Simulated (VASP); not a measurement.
# FeO (Wuestite) (Fm-3m) in VASP: a series of runs

One crystal, FeO (Wuestite), is run at these levels: LDA; tasks: single point.

All numbers are computed with VASP 6.6.1; they aren't measurements. Logs are shortened: lines on timing, memory, paths and dates and some standing lists are left out, and cuts for length are marked.

### 1 The crystal as given

Symmetry: Fm-3m, No. 225, cubic system. Conventional cell: a = 4.311 Å, b = 4.311 Å, c = 4.311 Å, α = 90.00°, β = 90.00°, γ = 90.00°. Fe (site symmetry m-3m) is surrounded by 6 O at 2.16 Å. O (site symmetry m-3m) is surrounded by 6 Fe at 2.16 Å.

### 2 Single point, LDA, collinear spin, ferromagnetic start

File INCAR:

```
PREC     = Accurate       # precision mode
ENCUT    = 350            # plane-wave cutoff, eV
EDIFF    = 1E-7           # SCF threshold, eV
ISMEAR   = 0              # smearing method
SIGMA    = 0.05           # smearing width, eV
LREAL    = False          # projectors in reciprocal space
LASPH    = True           # aspherical terms in the spheres
NELM     = 100            # most SCF steps
ALGO     = Normal         # electronic algorithm
ISIF     = 2              # what is computed and relaxed
LWAVE    = False          # write WAVECAR
LCHARG   = False          # write CHGCAR
ISPIN    = 2              # spin polarisation
MAGMOM   = 3 0            # initial moments
LORBIT   = 11             # projections on sites
LMAXMIX  = 4              # l up to which the mixer works
NBANDS   = 18             # bands
ADDGRID  = False
```

File KPOINTS:

```
Automatic mesh
0
Gamma
  6 6 6
```

File POSCAR:

```
FeO
1.0
    0.0000000000      2.1554000000      2.1554000000
    2.1554000000      0.0000000000      2.1554000000
    2.1554000000      2.1554000000      0.0000000000
Fe O
1 1
Direct
    0.0000000000      0.0000000000      0.0000000000
    0.5000000000      0.5000000000      0.5000000000
```

Potentials or basis: VASP PAW LDA potentials, release 64 (Fe, O).

Command:

```sh
$ cat potpaw_LDA.64/Fe/POTCAR potpaw_LDA.64/O/POTCAR > POTCAR
$ mpirun -np 1 vasp_std > vasp.out
```

OUTCAR:

```text
PREC = Accurate
   ENCUT = 350
   EDIFF = 1E-7
   ISMEAR = 0
   LREAL = False
   LASPH = True
   NELM = 100
   ISIF = 2
   ISPIN = 2
   LORBIT = 11

 Found     16 irreducible k-points:

 Following reciprocal coordinates:
            Coordinates               Weight
  0.000000  0.000000  0.000000      1.000000
  0.166667  0.000000  0.000000      8.000000
  0.333333  0.000000  0.000000      8.000000
  0.500000  0.000000  0.000000      4.000000
  0.166667  0.166667  0.000000      6.000000
  0.333333  0.166667  0.000000     24.000000
   k-points           NKPTS =     16   k-points in BZ     NKDIM =     16   number of bands    NBANDS=     18
   number of dos      NEDOS =    301   number of ions     NIONS =      2
   total plane-waves  NPLWV =   8000
   dimension x,y,z NGX =    20 NGY =   20 NGZ =   20
   dimension x,y,z NGXF=    40 NGYF=   40 NGZF=   40
   ions per type =               1   1
   NGX,Y,Z   is equivalent  to a cutoff of  10.91, 10.91, 10.91 a.u.
   NGXF,Y,Z  is equivalent  to a cutoff of  21.82, 21.82, 21.82 a.u.
 SYSTEM =  unknown system
   PREC   = accura    normal or accurate (medium, high low for compatibility)
   ISTART =      0    job   : 0-new  1-cont  2-samecut
   ICHARG =      2    charge: 1-file 2-atom 10-const
   ISPIN  =      2    spin polarized calculation?
   LNONCOLLINEAR =      F non collinear calculations
   LSORBIT =      F    spin-orbit coupling
   LASPH  =      T    aspherical Exc in radial PAW
   ENCUT  =  350.0 eV  25.72 Ry    5.07 a.u.   4.65  4.65  4.65*2*pi/ulx,y,z
   NELM   =    100;   NELMIN=  2; NELMDL= -5     # of ELM steps
   EDIFF  = 0.1E-06   stopping-criterion for ELM
   LREAL  =      F    real-space projection
   EDIFFG = 0.1E-05   stopping-criterion for IOM
   NSW    =      0    number of steps for IOM
   IBRION =     -1    ionic relax: 0-MD 1-quasi-New 2-CG
   NFREE  =      0    steps in history (QN), initial steepest desc. (CG)
   ISIF   =      2    stress and relaxation
   ISYM   =      2    0-nonsym 1-usesym 2-fastsym
   POTIM  = 0.5000    time-step for ionic-motion
   TEBEG  =    0.0;   TEEND  =   0.0 temperature during run
   PSTRESS=    0.0 pullay stress
   NELECT =      14.0000    total number of electrons
   NUPDOWN=      -1.0000    fix difference up-down
   EMIN   =  10.00;   EMAX   =-10.00  energy-range for DOS
   EFERMI =   0.00;   METHOD = LEGACY
   ISMEAR =     0;   SIGMA  =   0.05  broadening in eV -4-tet -1-fermi 0-gaus
   EFERMI_NEDOS =   21; number of points for ismear=-14 and -15
   IALGO  =     38    algorithm
   IMIX   =      4    mixing-type and parameters
     AMIX     =   0.40;   BMIX     =  1.00
     AMIX_MAG =   1.60;   BMIX_MAG =  1.00
  volume/ion in A,a.u.               =      10.01        67.57
  Fermi-wavevector in a.u.,A,eV,Ry     =   1.452935  2.745650 28.722187  2.111021
  Thomas-Fermi vector in A             =   2.570260
   LORBIT       =     11    0 simple, 1 ext, 2 COOP (PROOUT), +10 PAW based schemes
   GGA     = CA    functional components
   LHFCALC =     F    Hartree Fock is set to
   AEXX    =    0.0000 exact exchange contribution
   IVDW    =     0    specifies the selected vdW correction
   LEPSILON=     F    determine dielectric tensor
   LRPA    =     F    only Hartree local field effects (RPA)
 spin polarized calculation
 Gauss-broadening in eV      SIGMA  =   0.05
  energy-cutoff  :      350.00
  volume of cell :       20.03
 maximum number of plane-waves:       310
 NGX is ok and might be reduce to    20
   NGX =  9   NGY =  9   NGZ =  9

 number of electron      14.0000007 magnetization       3.9998459

 Free energy of the ion-electron system (eV)
  ---------------------------------------------------
  ext. energy  EPLUGINS =         0.00000000
  ---------------------------------------------------
  free energy    TOTEN  =       -16.44448368 eV

  energy without entropy =      -16.44232990  energy(sigma->0) =      -16.44340679

 E-fermi :   5.8349     XC(G=0): -12.6223

 val. band max:        5.8192570546   @ k =   0.1667   0.1667   0.0000
 cond. band min:       5.9064679177   @ k =  -0.3333   0.3333   0.1667
 fundamental gap:      0.0872108630
 Fermi energy:         5.8349470045

 spin component 1

 k-point     1 :       0.0000    0.0000    0.0000
  band No.  band energies     occupation
      1     -14.5769      1.00000
      2       2.0688      1.00000
      3       2.0688      1.00000
      4       2.0688      1.00000
      5       2.1894      1.00000
      6       2.1894      1.00000
[... 10 lines left out ...]
     17      26.4170      0.00000
     18      29.5295      0.00000

 k-point     2 :       0.1667    0.0000    0.0000
  band No.  band energies     occupation
      1     -14.3039      1.00000
      2       0.1579      1.00000
      3       0.7328      1.00000
      4       0.7328      1.00000
      5       2.4114      1.00000
      6       2.4114      1.00000
[... 10 lines left out ...]
     17      29.2874      0.00000
     18      32.6362      0.00000

 k-point     3 :       0.3333    0.0000    0.0000
  band No.  band energies     occupation
      1     -13.6956      1.00000
      2      -1.9783      1.00000
      3      -0.3025      1.00000
      4      -0.3025      1.00000
      5       2.8179      1.00000
      6       2.8179      1.00000
[... 10 lines left out ...]
     17      31.2566      0.00000
     18      33.9468      0.00000

 k-point     4 :       0.5000    0.0000    0.0000
  band No.  band energies     occupation
      1     -13.3483      1.00000
      2      -2.8781      1.00000
      3      -0.6701      1.00000
      4      -0.6701      1.00000
      5       3.0325      1.00000
      6       3.0325      1.00000
[... 10 lines left out ...]
     17      29.5565      0.00000
     18      32.0067      0.00000

 k-point     5 :       0.1667    0.1667    0.0000
  band No.  band energies     occupation
      1     -14.2324      1.00000
      2      -0.4670      1.00000
      3       1.1898      1.00000
      4       1.1898      1.00000
      5       1.9436      1.00000
      6       2.5593      1.00000
[... 10 lines left out ...]
     17      29.9071      0.00000
     18      30.0599      0.00000

 k-point     6 :       0.3333    0.1667    0.0000
  band No.  band energies     occupation
      1     -13.7787      1.00000
      2      -1.5574      1.00000
      3       0.0145      1.00000
      4       0.3355      1.00000
      5       2.2168      1.00000
      6       2.9064      1.00000
[... 10 lines left out ...]
     17      32.8442      0.00000
     18      33.8272      0.00000

 [... further k-points ...]

 spin component 2

 k-point     1 :       0.0000    0.0000    0.0000
  band No.  band energies     occupation
      1     -14.0092      1.00000
      2       2.6678      1.00000
      3       2.6678      1.00000
      4       2.6678      1.00000
      5       5.0740      1.00000
      6       5.0740      1.00000
[... 10 lines left out ...]
     17      27.7070      0.00000
     18      30.6758      0.00000

 k-point     2 :       0.1667    0.0000    0.0000
  band No.  band energies     occupation
      1     -13.7340      1.00000
      2       0.9831      1.00000
      3       1.9623      1.00000
      4       1.9623      1.00000
      5       5.3601      1.00000
      6       5.3679      1.00000
[... 10 lines left out ...]
     17      30.3139      0.00000
     18      33.8333      0.00000

 k-point     3 :       0.3333    0.0000    0.0000
  band No.  band energies     occupation
      1     -13.1208      1.00000
      2      -1.1930      1.00000
      3       1.0435      1.00000
      4       1.0435      1.00000
      5       5.9150      0.01180
      6       5.9150      0.01180
[... 10 lines left out ...]
     17      31.8994      0.00000
     18      34.7587      0.00000

 k-point     4 :       0.5000    0.0000    0.0000
  band No.  band energies     occupation
      1     -12.7707      1.00000
      2      -2.1124      1.00000
      3       0.6909      1.00000
      4       0.6909      1.00000
      5       6.2045      0.00000
      6       6.2045      0.00000
[... 10 lines left out ...]
     17      30.0778      0.00000
     18      32.6381      0.00000

 k-point     5 :       0.1667    0.1667    0.0000
  band No.  band energies     occupation
      1     -13.6606      1.00000
      2       0.5647      1.00000
      3       2.1157      1.00000
      4       2.1157      1.00000
      5       4.7076      1.00000
      6       5.8193      0.67140
[... 10 lines left out ...]
     17      31.1429      0.00000
     18      31.1429      0.00000

 k-point     6 :       0.3333    0.1667    0.0000
  band No.  band energies     occupation
      1     -13.1996      1.00000
      2      -0.6907      1.00000
      3       1.1496      1.00000
      4       1.4631      1.00000
      5       4.9154      1.00000
      6       6.1219      0.00000
[... 10 lines left out ...]
     17      33.5689      0.00000
     18      34.7016      0.00000

 [... further k-points ...]

------------------------ aborting loop because EDIFF is reached ----------------------------------------

  FORCE on cell =-STRESS in cart. coord.  units (eV):
  Direction    XX          YY          ZZ          XY          YZ          ZX
  --------------------------------------------------------------------------------------
  -------------------------------------------------------------------------------------
  Total       -3.7680719     -3.7680719     -3.7680719      0.0000000     -0.0000000      0.0000000
  in kB     -301.4505898   -301.4505898   -301.4505898      0.0000000     -0.0000000      0.0000000
  external PRESSURE =    -301.4505898 kB  Pullay stress =       0.0000000 kB

 VOLUME and BASIS-vectors are now :
 -----------------------------------------------------------------------------
  energy-cutoff  :      350.00
  volume of cell :       20.03
      direct lattice vectors                 reciprocal lattice vectors
     0.000000000  2.155400000  2.155400000    -0.231975503  0.231975503  0.231975503
     2.155400000  0.000000000  2.155400000     0.231975503 -0.231975503  0.231975503
     2.155400000  2.155400000  0.000000000     0.231975503  0.231975503 -0.231975503

 POSITION                                       TOTAL-FORCE (eV/Angst)
 -----------------------------------------------------------------------------------
      0.00000      0.00000      0.00000         0.000000      0.000000     -0.000000
      2.15540      2.15540      2.15540        -0.000000     -0.000000      0.000000
 -----------------------------------------------------------------------------------
    total drift:                                0.000000      0.000000      0.000000

  FREE ENERGIE OF THE ION-ELECTRON SYSTEM (eV)
  ---------------------------------------------------
  free  energy   TOTEN  =       -16.4444836827 eV

  energy  without entropy=      -16.4423298999  energy(sigma->0) =      -16.44340679

 total charge

# of ion       s       p       d       tot
------------------------------------------
    1        0.293   0.365   6.096   6.753
    2        1.594   3.447   0.000   5.042
--------------------------------------------------
tot          1.887   3.812   6.096  11.794

 magnetization (x)

# of ion       s       p       d       tot
------------------------------------------
    1        0.025   0.021   3.534   3.581
    2        0.031   0.285   0.000   0.316
--------------------------------------------------
tot          0.056   0.306   3.534   3.896
```

It took 8.9 s on 1 thread of Intel Xeon Platinum 8375C at 2.90GHz (Ice Lake), shared host; peak memory 0.12 GiB.

The run converged, but a check on its numbers failed (symmetry, net force, bounds or a known fault of this set-up), so they aren't taken as properties of the crystal.

Caveat: the k mesh is coarse (spacing up to 0.42 Å⁻¹), so the values aren't converged; the cutoff lies under the usual one of these potentials, so the numbers hold a large basis-set error; the pressure on the cell as given is tens of GPa; a cell with one magnetic atom can't hold antiferromagnetic order, which such compounds often take; semilocal functionals often make such compounds metallic where correlation or magnetic order opens a gap, which also shifts bond lengths.

### 3 Single point, LDA, collinear spin, ferromagnetic start

INCAR: that of step 2 with these lines changed.

```diff
@@ -1,3 +1,3 @@
 PREC     = Accurate       # precision mode
-ENCUT    = 350            # plane-wave cutoff, eV
+ENCUT    = 400            # plane-wave cutoff, eV
 EDIFF    = 1E-7           # SCF threshold, eV
```

KPOINTS is that of step 2.

POSCAR is that of step 2.

Potentials or basis: VASP PAW LDA potentials, release 64 (Fe, O).

Command:

```sh
$ cat potpaw_LDA.64/Fe/POTCAR potpaw_LDA.64/O/POTCAR > POTCAR
$ mpirun -np 1 vasp_std > vasp.out
```

Wall time 13 s (1 thread of Intel Xeon Platinum 8375C at 2.90GHz (Ice Lake), shared host); peak memory 0.12 GiB.

The run converged, but some of its settings lie outside the range that counts as converged, so its numbers aren't taken as properties of the crystal.

Results:

```yaml
Free_energy: -16.4072 eV
Band_gap_on_the_k_mesh: none (metal or under the smearing width)
Net_moment: 4.00 μB per cell
Site_moments: Fe +3.58; O +0.32 μB
Valence_electrons_inside_the_program's_atomic_spheres: Fe 6.76; O 4.99
```

Caveat: the k mesh is coarse (spacing up to 0.42 Å⁻¹), so the values aren't converged; the cutoff is under 1.25 times the usual one of these potentials, so pressure, stress and relaxed cells hold a basis-set (Pulay) error; a cell with one magnetic atom can't hold antiferromagnetic order, which such compounds often take; semilocal functionals often make such compounds metallic where correlation or magnetic order opens a gap, which also shifts bond lengths.

(Part 1 of 3 ends here.)
